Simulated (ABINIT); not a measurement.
TlBr:

```
CELL_PARAMETERS angstrom
3.98000 0.00000 0.00000
0.00000 3.98000 0.00000
0.00000 0.00000 3.98000
ATOMIC_POSITIONS crystal
Tl 0.00000 0.00000 0.00000
Br 0.50000 0.50000 0.50000
```

Base run:

```yaml
Program: ABINIT 10.8.3 (patched build)
Functional: RPBE
Potentials_or_basis: JTH PAW PBE v2.0
Cutoff: 599 eV
k_mesh: 7 × 7 × 7
Occupations: fermi-dirac, width 0.05 eV
Spin: no spin polarisation
```

Its results: pressure 3.2 GPa.

Problem. The run is repeated on the same cell with these changes: functional from RPBE to PBE; k mesh from 7 × 7 × 7 to 9 × 9 × 9. What comes out?

Solution. Pressure 1.2 GPa.

Several settings changed at once, so the effect can't be laid on one alone.

Caveats: the PAW data sets were made with another functional, which shifts forces and pressure a little (some runs).

Wall time of the runs with 2 atoms in the input: PBE single point, 33 s; RPBE band structure, 49 s. They ran on one thread of Arm Neoverse V1. The times give a sense of scale, and aren't a controlled comparison. The hosts were shared with other jobs.
